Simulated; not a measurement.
Runs of the program on Bi. It takes space group P2/m (No. 10, monoclinic). The conventional cell has a = 3.238 Å, b = 3.222 Å, c = 6.444 Å, α = 90.00°, β = 90.72°, γ = 90.00°. Bi (site symmetry m) has 6 Bi at 3.22 to 3.24 Å as nearest neighbours. This isn't the form of Bi at room conditions, which is rhombohedral.

```csv
task,level,cutoff (eV),pressure (GPa),V0 of scaled cells (Å³/atom),B0 (GPa),largest force (eV/Å)
equation of state,r2SCAN,-,-,34.33,51,-
equation of state,PBEsol,-,-,33.34,54,-
band structure,LDA,189,(b),-,-,0.02
equation of state,LDA,-,-,32.55,(c),-
band structure,PBEsol,188,(a),-,-,0.01
```

Alike in all rows: potentials or basis all-electron LAPW, scalar-relativistic; no spin polarisation; cell as given; k mesh 8 × 8 × 4; smearing fermi-dirac 0.05 eV; basis error allowed 0.001 eV/atom.

Question: Estimate the missing entries.

Answer: (a) -0.4; (b) -1.7; (c) 57.

Caveats: the cell was scaled at fixed shape and fractional positions, which overstates the stiffness of a crystal with free parameters, most of all of layers and chains (some runs).

Runs at the PBE level aren't shown here.

Run times: 5 timed runs behind this (inputs of 2 atoms) took 23 s to 2.9 min of wall time each (median 2.4 min), on one thread of Intel Xeon Platinum 8488C (Sapphire Rapids). Of these: LDA band structure, 23 s; r2SCAN equation of state, 2.9 min. This isn't a like-for-like benchmark. The hosts were shared, and the program was a development build.
